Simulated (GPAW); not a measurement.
YHg:

```xyz
2
Lattice="3.6800 0.0000 0.0000 0.0000 3.6800 0.0000 0.0000 0.0000 3.6800" Properties=species:S:1:pos:R:3 pbc="T T T"
Hg    0.0000    0.0000    0.0000
Y     1.8400    1.8400    1.8400
```

```yaml
Program: GPAW 26.7.0
Task: relaxation of cell and atoms
Functional: PBE
Potentials_or_basis: GPAW PAW data sets (gpaw-data 1.2.1)
Cutoff: 600 eV
Basis: pw
k_mesh: 7 × 7 × 7
Occupations: fermi-dirac, width 0.05 eV
Spin: no spin polarisation
```

At the start: pressure 2.9 GPa; volume 24.92 Å³/atom.

Q: Where does the relaxation end?

A: Over 3 steps the energy falls by 9.1 meV/atom and the volume is 25.91 Å³/atom (+4.0 %); space group Pm-3m (No. 221, to 0.05 Å).

The path:
```tsv
step	energy change (eV)	largest force (eV/Å)	pressure (GPa)	volume (Å³)
1	0.0000	0.0000	2.92	49.84
2	-0.0078	0.0000	2.17	50.32
3	-0.0183	0.0000	0.10	51.82
```

Final structure:
```cif
data_structure
_symmetry_space_group_name_H-M 'P 1'
_symmetry_Int_Tables_number 1
_cell_length_a 3.7283
_cell_length_b 3.7283
_cell_length_c 3.7283
_cell_angle_alpha 90.000
_cell_angle_beta 90.000
_cell_angle_gamma 90.000
_cell_volume 51.82
loop_
_atom_site_label
_atom_site_type_symbol
_atom_site_fract_x
_atom_site_fract_y
_atom_site_fract_z
_atom_site_occupancy
Hg1 Hg 0.00000 0.00000 0.00000 1
Y1 Y 0.50000 0.50000 0.50000 1
```

Caveat: the real-space grid changes only in steps as the cell moves.

Run time: the PBE cell relaxation behind this (2 atoms in its input) needed 39 s of wall time on one thread of Arm Neoverse V2. The host was shared with other jobs.
